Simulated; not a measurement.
Space group P-3m1 (No. 164). a = 5.677 Å, b = 5.677 Å, c = 5.281 Å, α = 90.00°, β = 90.00°, γ = 120.00°
```
atom site symmetry x y z
  Cs    2d       3m.  0.3333  0.6667  0.2757
  Pd    1a      -3m.  0.0000  0.0000  0.0000
   C    2c       3m.  0.0000  0.0000  0.3805
```

Equation of state of this Cs2PdC2 structure (not necessarily the ground state), with shape and atoms relaxed at each volume where symmetry leaves them free. These are results of DFT r2SCAN, scalar-relativistic, plane waves, PAW, not measurements.

Cutoff 500 eV; k points 6×6×6 on the computed 5-atom cell (Γ-centred); Gaussian smearing, width 0.02 eV; no spin polarisation.

```csv
V (Å³/atom),E − E(largest V) (meV/atom),P (GPa),gap on mesh (eV)
27.708,1.82,1.76,1.89
28.593,-5.16,0.80,1.89
29.477,-7.29,-0.01,1.89
30.361,-5.35,-0.68,1.88
31.246,0.00,-1.24,1.85
```

Problem. Fit a third-order Birch–Murnaghan equation to E(V).

Solution. V0 = 29.47 Å³/atom, B0 = 25 GPa, B0' = 4.8.

Spin-orbit coupling is left out, which matters for the bands of heavy elements.

Wall-clock times with 5 atoms in the input, where recorded: r2SCAN fixed-volume relaxation (4 runs), 82 to 91 s each; r2SCAN cell relaxation, 95 s. They ran on one thread (processor not recorded). The times give a sense of scale, and aren't a controlled comparison. The program was a development build.
